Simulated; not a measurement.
# Ag: other elements on the same sites

An exercise on one series of results from a longer session: the logs are not shown, and one member is left open.

Computed with an electronic-structure code (DFT PBEsol, scalar-relativistic, plane waves, PAW, unless a step's input says otherwise).

1 further run of the same task is left out (set aside as unsound or not needed).

## Starting point

The structure is cubic, space group Im-3m (No. 229). Conventional cell: a = 3.225 Å, b = 3.225 Å, c = 3.225 Å, α = 90.00°, β = 90.00°, γ = 90.00°. Ag (site symmetry m-3m) has 8 Ag at 2.79 Å as nearest neighbours.

As a file:

```cif
data_structure
_symmetry_space_group_name_H-M 'P 1'
_symmetry_Int_Tables_number 1
_cell_length_a 2.7930
_cell_length_b 2.7930
_cell_length_c 2.7930
_cell_angle_alpha 109.471
_cell_angle_beta 109.471
_cell_angle_gamma 109.471
_cell_volume 16.77
loop_
_atom_site_label
_atom_site_type_symbol
_atom_site_fract_x
_atom_site_fract_y
_atom_site_fract_z
_atom_site_occupancy
Ag1 Ag 0.00000 0.00000 0.00000 1
```

It goes back to an entry of the Materials Project, which need not be the stable form.

This cell was relaxed beforehand with the same method: volume 16.77 Å³/atom, gap on the mesh none (metal).

The first run:

input.yaml reads:

```yaml
crystal:
  lattice:
    - [-1.5131282789, 1.5131282789, 1.5131282789]
    - [1.5131282789, -1.5131282789, 1.5131282789]
    - [1.5131282789, 1.5131282789, -1.5131282789]
  atoms:
    - { symbol: Cu, position: [0.0, 0.0, 0.0] }
basis:
  ecutwfc: 420
kpoints:
  mp_grid: { grid: [8, 8, 8] }
hamiltonian:
  xc: pbesol
scf:
  occupations: { method: gaussian, width: 0.1 }
output:
  forces: true
  stress: true
  eigenvalues: true
```

On the command line:

```sh
$ dft run input.yaml --threads 1 --pin off --max-ram 2560MiB --backend cpu --events-out ev --progress --plain --runs-dir out
```

Steps of the session up to this table: Probe: one point at the start (Cu); Coarse relaxation (Cu); Full relaxation (Cu); A first look at the start (Tl); A loose first relaxation (Tl); Full relaxation (Tl).

One of the session's tables, all rows but one given; the rest of the session is left out.

Lengths are those of the vectors of the cell that was run:

```
   swap  volume (Å³/atom)  a (Å)  b (Å)  c (Å)
   none             16.77  2.793  2.793  2.793
Ag → Li             20.13  2.968  2.968  2.968
Ag → Au             17.04  2.808  2.808  2.808
Ag → Na             36.22  3.610  3.610  3.610
Ag → Cd             21.38  3.028  3.028  3.028
Ag → Cu             11.35  2.452  2.452  2.452
Ag → Tl                 ?      ?      ?      ?
```

**Question.** Estimate the row for Ag → Tl.

**Answer.** volume (Å³/atom): 28.58; a (Å): 3.336; b (Å): 3.336; c (Å): 3.336. In the column «volume (Å³/atom)» it lies between Ag → Cd (21.38) and Ag → Na (36.22).

Lengths are those of the computed cell. Rows of earlier swaps come from the sessions before.

Wall time of the runs: PBEsol single point (2 runs), 0.93 to 1 s each; PBEsol cell relaxation (9 runs), 7.4 to 18 s each. They ran on one thread of Arm Neoverse V1 or Intel Xeon Platinum 8259CL (Skylake/Cascade Lake). Each time covers all that its run computed. The hosts were shared, so the times are rough. The program was a development build.
